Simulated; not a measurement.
# ZrIr: varying the input

Aim: change settings of a sound input for ZrIr at random, sound and unsound, see how each run ends, and step back from each failure until it runs.

Program: an electronic-structure code. Level of theory: DFT PBE, scalar-relativistic, plane waves, PAW for the reference; the trials change it, as their inputs show. These are calculated values, not measurements.

4 further runs of the same task are left out: 4 set aside as unsound or not needed.

## 1. The system as given

Symmetry: Pm-3m, No. 221, cubic system. Conventional cell: a = 3.318 Å, b = 3.318 Å, c = 3.318 Å, α = 90.00°, β = 90.00°, γ = 90.00°. Zr (site symmetry m-3m) is surrounded by 8 Ir at 2.87 Å. Around Ir (site symmetry m-3m) lie 8 Zr at 2.87 Å.

As a file:

```
Zr Ir
1.0
     3.31800    0.00000    0.00000
     0.00000    3.31800    0.00000
     0.00000    0.00000    3.31800
Zr Ir
1 1
Direct
  0.50000 0.50000 0.50000
  0.00000 0.00000 0.00000
```

Source of the structure: the Crystallography Open Database. It is taken as it stands there.

## 2. The reference input

Contents of input.yaml:

```yaml
crystal:
  lattice:
    - [3.318, 0.0, 0.0]
    - [0.0, 3.318, 0.0]
    - [0.0, 0.0, 3.318]
  atoms:
    - { symbol: Zr, position: [0.5, 0.5, 0.5] }
    - { symbol: Ir, position: [0.0, 0.0, 0.0] }
basis:
  ecutwfc: 420
kpoints:
  mp_grid: { grid: [4, 4, 4] }
hamiltonian:
  xc: pbe
scf:
  occupations: { method: gaussian, width: 0.1 }
output:
  forces: true
  stress: true
  eigenvalues: true
```

Its results, from an earlier run: -8060.3314 eV/atom at zero smearing, pressure -0.56 GPa, largest force 0.000 eV/Å, no gap on the mesh, in 6 SCF cycles and 3.1 s.

Settings here are deliberately varied, not converged. Energies are extrapolated to zero smearing. Many trials also carry a cap on SCF cycles, which stays when other changes are undone.

## 3. Trial 1

Changes to input.yaml since step 2:

```diff
@@ -14,4 +14,7 @@
   xc: pbe
+  dispersion: d3bjatm
 scf:
   occupations: { method: gaussian, width: 0.1 }
+  algorithm: density_mixing
+  max_iter: 100
 output:
```

The run is started by

```sh
> dft run input.yaml --threads 1 --pin off --max-ram 1331MiB --backend cpu --events-out ev --progress --plain --runs-dir out
```

Output (excerpt; [...] marks lines left out):

```text
[...]
SCF converged after 6 iterations
Free energy (F): -16121.770411 eV
[...]
E sigma→0 (E₀):  -16121.762483 eV
Entropy (-TS):   -0.015857 eV (-7.928 meV/atom)
Fermi energy:    18.749786 eV
[...]
--- Forces (eV/Å), atoms counted from 1 ---
  atom   1  Zr     0.00000000    -0.00000000    -0.00000000
  atom   2  Ir    -0.00000000    -0.00000000     0.00000000
[...]
--- Stress (GPa, compression-positive) ---
       -5.033856       0.000000       0.000000
       -0.000000      -5.033856       0.000000
        0.000000       0.000000      -5.033856
  P = ⅓ Tr σ = -5.0339 GPa (-50.339 kbar)
--- Band table (eV; the first three rows and the last of 10) ---
  k-point 0: bands = ["-73.0073", "-30.3607", "-29.8923", "-29.8923", "-29.8923", "-8.2076", "-8.2076", "-8.2076", "10.9501", "13.7933", "13.7933", "16.7431", "16.7431", "16.7431", "20.3825", "20.3825", "23.2591", "23.2591", "23.2591"]
[...]
```

Wall time 4.2 s (1 thread of an x86-64 CPU, shared host); peak memory 0.3 GiB.

The run converges in 6 SCF iterations on 10 irreducible k-points: pressure -5.03 GPa, no gap on the mesh.

## 4. Trial 2

Contents of input.yaml:

```yaml
crystal:
  lattice:
    - [3.318, 0.0, 0.0]
    - [0.0, 3.318, 0.0]
    - [0.0, 0.0, 3.318]
  atoms:
    - { symbol: Zr, position: [0.5, 0.5, 0.5], spin: -5.0 }
    - { symbol: Ir, position: [0.0, 0.0, 0.0], spin: -5.0 }
basis:
  ecutwfc: 420
kpoints: {}
hamiltonian:
  xc: pbe
scf:
  occupations: { method: gaussian, width: 0.1 }
  lower_state_search: "off"
  max_iter: 50
output:
  forces: true
  stress: true
  eigenvalues: true
  populations: true
magnetization:
  spin_polarized: true
```

The run is started by

```sh
> dft run input.yaml --threads 1 --pin off --max-ram 1331MiB --backend cpu --events-out ev --progress --plain --runs-dir out
```

Output:

```text
Error: YAML parse error: error: line 11 column 10: kpoints: type `mp_grid` (a Monkhorst-Pack mesh) or `list` (k-points with their weights)
  --> <input>:11:10
   |
 9 | basis:
10 |   ecutwfc: 420
11 | kpoints: {}
   |          ^ kpoints: type `mp_grid` (a Monkhorst-Pack mesh) or `list` (k-points with their weights)
12 | hamiltonian:
13 |   xc: pbe
   |
```

Run time: 0.03 s. Hardware: 1 thread, shared host; peak memory 0.05 GiB.

The program refuses the input.

## 5. Trial 2, with the k-points set back

Changes to input.yaml since step 4:

```diff
@@ -10,3 +10,4 @@
   ecutwfc: 420
-kpoints: {}
+kpoints:
+  mp_grid: { grid: [4, 4, 4] }
 hamiltonian:
```

The run is started by

```sh
> dft run input.yaml --threads 1 --pin off --max-ram 1331MiB --backend cpu --events-out ev --progress --plain --runs-dir out
```

Output (excerpt; [...] marks lines left out):

```text
Warning: RAYON_NUM_THREADS=1 ignored (pool sized by the plan → 1); use --threads N
[...]
Pseudopotentials: kind: paw
Pseudopotential: Zr, paw, valence charge 12, recommended cutoff 420 eV (normal), Zr.paw
Pseudopotential: Ir, paw, valence charge 17, recommended cutoff 420 eV (normal), Ir.paw
Functional definition: PBE
[...]
Crystal: 2 atoms, lattice volume = 36.528 Å³
Basis set: ecut = 420 eV, 739 PW (Γ), exchange–correlation on 48×48×48 points (8 copies of the dense FFT grid, shifted against one another)
Bands: 24, of which v1, the nominal top of the filled ones, is band 15 counted from 1 (14 counted from 0)
Symmetry: 48 space group operations
Space group: Pm-3m (ITA 221), of the structure as read, at distance tolerance 3.3e-5 Å
Magnetic group: BNS 221.92 (UNI 1594), of the structure as read, at distance tolerance 3.3e-5 Å
k-points: 10 of 64
[...]
Starting moments: Σ|m| = 10 μB on 2 of 2 sites
[...]
Absolute magnetization: 0.3634 μB (∫|ρ↑−ρ↓|, with the PAW one-centre terms)
Spin contamination: 0.0018 ħ² per cell (⟨S²⟩ above its minimum at these occupations)
Per-site moments (μB) at R_I (Å): [(0.01281432280435455, 1.1853073195246666), (-0.31408308373003485, 1.1853073195246666)]
Free energy (F): -16120.674943 eV
[...]
E sigma→0 (E₀):  -16120.669823 eV
Entropy (-TS):   -0.010239 eV (-5.120 meV/atom)
Fermi energy:    18.798701 eV
[...]
--- Forces (eV/Å), atoms counted from 1 ---
  atom   1  Zr     0.00000000    -0.00000000    -0.00000000
  atom   2  Ir    -0.00000000     0.00000000    -0.00000000
[...]
--- Stress (GPa, compression-positive) ---
       -0.415429       0.000000       0.000000
        0.000000      -0.415429       0.000000
        0.000000       0.000000      -0.415429
  P = ⅓ Tr σ = -0.4154 GPa (-4.154 kbar)
--- Band table (eV; the first three rows and the last of 20) ---
[... band rows left out ...]
[...]
--- Löwdin populations: 2 sites ---
  site symbol       q [e]    m [muB]
     0     Zr     11.8916     0.0202
     1     Ir     16.8705    -0.3332
  spilling = 0.008202 (of n_electrons = 29.000000)
```

It took 7 s on 1 thread of an x86-64 CPU, shared host; peak memory 0.31 GiB.

The run converges in 16 SCF iterations on 10 irreducible k-points: energy 3.50 meV per atom below the reference, pressure -0.42 GPa, no gap on the mesh, cell moment -0.31 μB. It warns that the starting moments were lost.

## 6. Trial 3

Changes to input.yaml since step 2:

```diff
@@ -9,3 +9,3 @@
 basis:
-  ecutwfc: 420
+  ecutwfc: 410
 kpoints:
@@ -20 +20,2 @@
   eigenvalues: true
+  populations: true
```

The run is started by

```sh
> dft run input.yaml --threads 1 --pin off --max-ram 1331MiB --backend cpu --events-out ev --progress --plain --runs-dir out
```

Output (excerpt; [...] marks lines left out):

```text
Warning: basis.ecutwfc = 410 eV is below the records' recommended 420 eV, and the density's cutoff is lower with it unless basis.ecutrho_ratio is high enough to keep the records' density cutoff: compare with a run at a higher cutoff
Warning: RAYON_NUM_THREADS=1 ignored (pool sized by the plan → 1); use --threads N
[...]
Pseudopotentials: kind: paw
Pseudopotential: Zr, paw, valence charge 12, recommended cutoff 420 eV (normal), Zr.paw
Pseudopotential: Ir, paw, valence charge 17, recommended cutoff 420 eV (normal), Ir.paw
Functional definition: PBE
[...]
Crystal: 2 atoms, lattice volume = 36.528 Å³
Basis set: ecut = 410 eV, 739 PW (Γ), exchange–correlation on 48×48×48 points (8 copies of the dense FFT grid, shifted against one another)
Bands: 19, of which v1, the nominal top of the filled ones, is band 15 counted from 1 (14 counted from 0)
Symmetry: 48 space group operations
Space group: Pm-3m (ITA 221), of the structure as read, at distance tolerance 3.3e-5 Å
k-points: 10 of 64
[...]
SCF iter   6: F=-16120.670312 eV  HF=-16120.670312 eV  |F-HF|=6.64e-10  |Δ(HF+E_count)|=   6.16e-8  Δρ=3.66e-6  dr2=2.38e-9  ethr=2.74e-10  ⟨swp⟩=3.2  Hψ=703  notcnv=0
[...]
SCF converged after 6 iterations
Free energy (F): -16120.670312 eV
[...]
E sigma→0 (E₀):  -16120.662384 eV
Entropy (-TS):   -0.015856 eV (-7.928 meV/atom)
Fermi energy:    18.749814 eV
[...]
--- Forces (eV/Å), atoms counted from 1 ---
  atom   1  Zr     0.00000000    -0.00000000    -0.00000000
  atom   2  Ir    -0.00000000    -0.00000000     0.00000000
[...]
--- Stress (GPa, compression-positive) ---
       -0.553315       0.000000       0.000000
        0.000000      -0.553315       0.000000
        0.000000       0.000000      -0.553315
  P = ⅓ Tr σ = -0.5533 GPa (-5.533 kbar)
--- Band table (eV; the first three rows and the last of 10) ---
  k-point 0: bands = ["-73.0066", "-30.3606", "-29.8921", "-29.8921", "-29.8921", "-8.2076", "-8.2076", "-8.2076", "10.9502", "13.7933", "13.7933", "16.7431", "16.7431", "16.7431", "20.3825", "20.3825", "23.2591", "23.2591", "23.2591"]
[...]
--- Löwdin populations: 2 sites ---
  site symbol       q [e]
     0     Zr     11.8914
     1     Ir     16.8707
  spilling = 0.008205 (of n_electrons = 29.000000)
```

Wall time 3.5 s (1 thread of an x86-64 CPU, shared host); peak memory 0.31 GiB.

The run converges in 6 SCF iterations on 10 irreducible k-points: energy 0.22 meV per atom above the reference, pressure -0.55 GPa, no gap on the mesh. It warns that the cutoff lies under the recommended one.

## 7. Trial 4

Changes to input.yaml since step 2:

```diff
@@ -9,3 +9,3 @@
 basis:
-  ecutwfc: 420
+  ecutwfc: 340
 kpoints:
@@ -13,5 +13,8 @@
 hamiltonian:
-  xc: pbe
+  xc: lda
 scf:
-  occupations: { method: gaussian, width: 0.1 }
+  occupations: { method: gaussian, width: 0.3 }
+  mixing: { globalisation: backtrack }
+  initial_density: { chi_scale: 0, normalization: atom }
+  max_iter: 98
 output:
```

The run is started by

```sh
> dft run input.yaml --threads 1 --pin off --max-ram 1331MiB --backend cpu --events-out ev --progress --plain --runs-dir out
```

Output (excerpt; [...] marks lines left out):

```text
Warning: basis.ecutwfc = 340 eV is below the records' recommended 420 eV, and the density's cutoff is lower with it unless basis.ecutrho_ratio is high enough to keep the records' density cutoff: compare with a run at a higher cutoff
Warning: RAYON_NUM_THREADS=1 ignored (pool sized by the plan → 1); use --threads N
[...]
Pseudopotentials: kind: paw
Pseudopotential: Zr, paw, valence charge 12, recommended cutoff 420 eV (normal), Zr.paw
Pseudopotential: Ir, paw, valence charge 17, recommended cutoff 420 eV (normal), Ir.paw
Functional definition: SPW92
[...]
Crystal: 2 atoms, lattice volume = 36.528 Å³
Basis set: ecut = 340 eV, 485 PW (Γ)
Bands: 19, of which v1, the nominal top of the filled ones, is band 15 counted from 1 (14 counted from 0)
Symmetry: 48 space group operations
Space group: Pm-3m (ITA 221), of the structure as read, at distance tolerance 3.3e-5 Å
k-points: 10 of 64
[...]
SCF converged after 7 iterations
Stability not checked: this state was not tested for a lower state beside it, because the mixer in use, unlike msr1, does not test its closes by its own steps (another_mixer; see scf.mixing.algorithm and scf.lower_state_search)
Free energy (F): -15742.292056 eV
[...]
E sigma→0 (E₀):  -15742.248518 eV
Entropy (-TS):   -0.087076 eV (-43.538 meV/atom)
Fermi energy:    18.454454 eV
[...]
--- Forces (eV/Å), atoms counted from 1 ---
  atom   1  Zr     0.00000000    -0.00000000     0.00000000
  atom   2  Ir    -0.00000000     0.00000000    -0.00000000
[...]
--- Stress (GPa, compression-positive) ---
      -10.631845       0.000000       0.000000
        0.000000     -10.631845       0.000000
        0.000000       0.000000     -10.631845
  P = ⅓ Tr σ = -10.6318 GPa (-106.318 kbar)
--- Band table (eV; the first three rows and the last of 10) ---
  k-point 0: bands = ["-73.4510", "-30.5456", "-30.2380", "-30.2380", "-30.2380", "-8.4365", "-8.4365", "-8.4365", "10.6100", "13.4625", "13.4625", "16.4086", "16.4086", "16.4086", "20.0309", "20.0309", "22.9416", "22.9416", "22.9416"]
[...]
```

It took 2.7 s on 1 thread of an x86-64 CPU, shared host; peak memory 0.28 GiB.

The run converges in 7 SCF iterations on 10 irreducible k-points: pressure -10.63 GPa, no gap on the mesh. It warns that the cutoff lies under the recommended one.

## 8. Trial 5

Changes to input.yaml since step 2:

```diff
@@ -9,3 +9,3 @@
 basis:
-  ecutwfc: 420
+  ecutwfc: "26 Ry"
 kpoints:
@@ -15,3 +15,4 @@
 scf:
-  occupations: { method: gaussian, width: 0.1 }
+  occupations: { method: cold }
+  n_extra_bands: 20
 output:
```

The run is started by

```sh
> dft run input.yaml --threads 1 --pin off --max-ram 1331MiB --backend cpu --events-out ev --progress --plain --runs-dir out
```

Output (excerpt; [...] marks lines left out):

```text
Warning: basis.ecutwfc = 353.74802119784397 eV is below the records' recommended 420 eV, and the density's cutoff is lower with it unless basis.ecutrho_ratio is high enough to keep the records' density cutoff: compare with a run at a higher cutoff
Warning: RAYON_NUM_THREADS=1 ignored (pool sized by the plan → 1); use --threads N
scf.n_extra_bands = 20 over 15 filled bands (N_el = 29.0): the run solves 35 bands
[...]
Pseudopotentials: kind: paw
Pseudopotential: Zr, paw, valence charge 12, recommended cutoff 420 eV (normal), Zr.paw
Pseudopotential: Ir, paw, valence charge 17, recommended cutoff 420 eV (normal), Ir.paw
Functional definition: PBE
[...]
Crystal: 2 atoms, lattice volume = 36.528 Å³
Basis set: ecut = 353.74802119784397 eV, 515 PW (Γ), exchange–correlation on 48×48×48 points (8 copies of the dense FFT grid, shifted against one another)
Bands: 35, of which v1, the nominal top of the filled ones, is band 15 counted from 1 (14 counted from 0)
Symmetry: 48 space group operations
[...]
SCF iter   1: F=—  HF=-16120.655650 eV  |F-HF|=—  |Δ(HF+E_count)|=         —  Δρ=7.06e-3  dr2=2.09e-2  ethr=1.77e-3  ⟨swp⟩=4.6  Hψ=1449  notcnv=0  defer=33
[...]
SCF iter   5: F=-16120.652733 eV  HF=-16120.652733 eV  |F-HF|=1.26e-9  |Δ(HF+E_count)|=   1.12e-7  S|Δr|=    0.00e0  Δρ=6.63e-6  dr2=5.90e-9  ethr=3.45e-10  ⟨swp⟩=9.1  Hψ=1834  notcnv=0
[...]
SCF converged after 5 iterations
Stability not checked: this state was not tested for a lower state beside it, because cold or Methfessel-Paxton smearing, or corrected tetrahedra, fill the levels in a way that the test cannot read (fill_not_monotonic; see scf.lower_state_search)
Free energy (F): -16120.652733 eV
[...]
E sigma→0 (E₀):  -16120.652718 eV
Entropy (-TS):   -0.000045 eV (-0.022 meV/atom)
Fermi energy:    18.745353 eV
[...]
--- Forces (eV/Å), atoms counted from 1 ---
  atom   1  Zr     0.00000000    -0.00000000     0.00000000
  atom   2  Ir    -0.00000000     0.00000000    -0.00000000
[...]
--- Stress (GPa, compression-positive) ---
       -0.562416      -0.000000       0.000000
        0.000000      -0.562416       0.000000
        0.000000       0.000000      -0.562416
  P = ⅓ Tr σ = -0.5624 GPa (-5.624 kbar)
--- Band table (eV; the first three rows and the last of 10) ---
[...]
```

Wall time 2.6 s (1 thread of an x86-64 CPU, shared host); peak memory 0.3 GiB.

The run converges in 5 SCF iterations on 10 irreducible k-points: energy 5.06 meV per atom above the reference, pressure -0.56 GPa, no gap on the mesh. It warns that the cutoff lies under the recommended one.

## 9. Trial 6

Changes to input.yaml since step 2:

```diff
@@ -11,7 +11,9 @@
 kpoints:
-  mp_grid: { grid: [4, 4, 4] }
+  mp_grid: { kspacing: 1.4 }
 hamiltonian:
-  xc: pbe
+  xc: hse
 scf:
   occupations: { method: gaussian, width: 0.1 }
+  convergence: { dr2_threshold: "1e-9 eV" }
+  max_iter: 80
 output:
```

The run is started by

```sh
> dft run input.yaml --threads 1 --pin off --max-ram 1331MiB --backend cpu --events-out ev --progress --plain --runs-dir out
```

Output:

```text
Error: YAML parse error: error: line 14 column 7: hamiltonian.xc: unknown variant `hse`, expected one of `lda`, `lda-pw`, `pw92`, `pbe`, `pbesol`, `rpbe`, `revpbe`, `blyp`, `pbe0`, `revpbe0`, `b3lyp`, `b3lyp5`, `hse06`, `wpbeh`, `hiss`, `lc_wpbe`, `cam_b3lyp`, `hf`, `r2scan`, `r2scanh`, `r2scan0`, `r2scan50`
  --> <input>:14:7
   |
12 |   mp_grid: { kspacing: 1.4 }
13 | hamiltonian:
14 |   xc: hse
   |       ^ hamiltonian.xc: unknown variant `hse`, expected one of `lda`, `lda-pw`, `pw92`, `pbe`, `pbesol`, `rpbe`, `revpbe`, `blyp`, `pbe0`, `revpbe0`, `b3lyp`, `b3lyp5`, `hse06`, `wpbeh`, `hiss`, `lc_wpbe`, `cam_b3lyp`, `hf`, `r2scan`, `r2scanh`, `r2scan0`, `r2scan50`
15 | scf:
16 |   occupations: { method: gaussian, width: 0.1 }
   |
```

It took 0.09 s on 1 thread, shared host; peak memory 0.05 GiB.

The program refuses the input.

## 10. Trial 6, with the functional set back

Changes to input.yaml since step 9:

```diff
@@ -13,3 +13,3 @@
 hamiltonian:
-  xc: hse
+  xc: pbe
 scf:
```

The run is started by

```sh
> dft run input.yaml --threads 1 --pin off --max-ram 1331MiB --backend cpu --events-out ev --progress --plain --runs-dir out
```

Output (excerpt; [...] marks lines left out):

```text
Warning: output.stress: scf.convergence.dr2_threshold = 1e-9 eV is looser than the 2e-10 eV advised for a printed stress (1e-10 eV for each atom of the cell: 2). What an SCF threshold leaves in a stress goes as its square root, and in the free energy as the threshold itself, and one [...]
Warning: RAYON_NUM_THREADS=1 ignored (pool sized by the plan → 1); use --threads N
[...]
Pseudopotentials: kind: paw
Pseudopotential: Zr, paw, valence charge 12, recommended cutoff 420 eV (normal), Zr.paw
Pseudopotential: Ir, paw, valence charge 17, recommended cutoff 420 eV (normal), Ir.paw
Functional definition: PBE
[...]
Crystal: 2 atoms, lattice volume = 36.528 Å³
Basis set: ecut = 420 eV, 739 PW (Γ), exchange–correlation on 48×48×48 points (8 copies of the dense FFT grid, shifted against one another)
Bands: 19, of which v1, the nominal top of the filled ones, is band 15 counted from 1 (14 counted from 0)
Symmetry: 48 space group operations
Space group: Pm-3m (ITA 221), of the structure as read, at distance tolerance 3.3e-5 Å
k-points: 4 of 8
[...]
SCF iter   1: F=—  HF=-16119.161920 eV  |F-HF|=—  |Δ(HF+E_count)|=         —  Δρ=3.54e-2  dr2=4.55e-1  ethr=1.77e-3  ⟨swp⟩=4.5  Hψ=297  notcnv=0
[...]
SCF iter   7: F=-16119.051390 eV  HF=-16119.051390 eV  |F-HF|=2.00e-11  |Δ(HF+E_count)|=   4.71e-9  Δρ=5.00e-7  dr2=2.62e-11  ethr=3.45e-12  ⟨swp⟩=6.0  Hψ=292  notcnv=0
[...]
SCF converged after 7 iterations
Free energy (F): -16119.051390 eV
[...]
E sigma→0 (E₀):  -16119.039391 eV
Entropy (-TS):   -0.023998 eV (-11.999 meV/atom)
Fermi energy:    19.011835 eV
[...]
--- Forces (eV/Å), atoms counted from 1 ---
  atom   1  Zr     0.00000000    -0.00000000     0.00000000
  atom   2  Ir     0.00000000    -0.00000000     0.00000000
[...]
--- Stress (GPa, compression-positive) ---
        1.183918       0.000000       0.000000
        0.000000       1.183918       0.000000
       -0.000000       0.000000       1.183918
  P = ⅓ Tr σ = 1.1839 GPa (11.839 kbar)
--- Band table (eV) ---
  k-point 0: bands = ["-72.2400", "-30.0350", "-29.2227", "-29.2227", "-29.2227", "-7.9082", "-7.9082", "-7.9082", "10.9713", "13.9572", "13.9572", "17.0805", "17.0805", "17.0805", "20.6296", "20.6296", "23.5362", "23.5362", "23.5362"]
[...]
```

It took 2.3 s on 1 thread of an x86-64 CPU, shared host; peak memory 0.29 GiB.

The run converges in 7 SCF iterations on 4 irreducible k-points: energy 812 meV per atom above the reference, pressure 1.18 GPa, no gap on the mesh. It warns that the typed SCF threshold is loose for the stress.

## 11. Summary of the trials

```
trial                                                            keys drawn  first outcome        set back  last run, energy against the reference (per atom)  its CPU time
    1                 the dispersion correction, the SCF limits, the solver      converged            none                                                n/a         1.9 s
    2                                       the k-points, the spin settings        refused    the k-points                                          -3.50 meV         4.6 s
    3                            the wavefunction cutoff, the outputs asked      converged            none                                           0.22 meV           2 s
    4  the wavefunction cutoff, the mixing, the occupations, the functional      converged            none                                                n/a         1.6 s
    5              the band count, the wavefunction cutoff, the occupations      converged            none                                           5.06 meV         1.7 s
    6                          the SCF limits, the k-points, the functional        refused  the functional                                            812 meV         1.3 s
```

Of the 6 drawn inputs in this table 4 converged at once. Energies (at zero smearing) are compared only where functional, U, dispersion, potentials, charge, fields and number of atoms are the reference's. These settings were drawn at random to show what each does; none of the numbers is a converged property of the crystal.
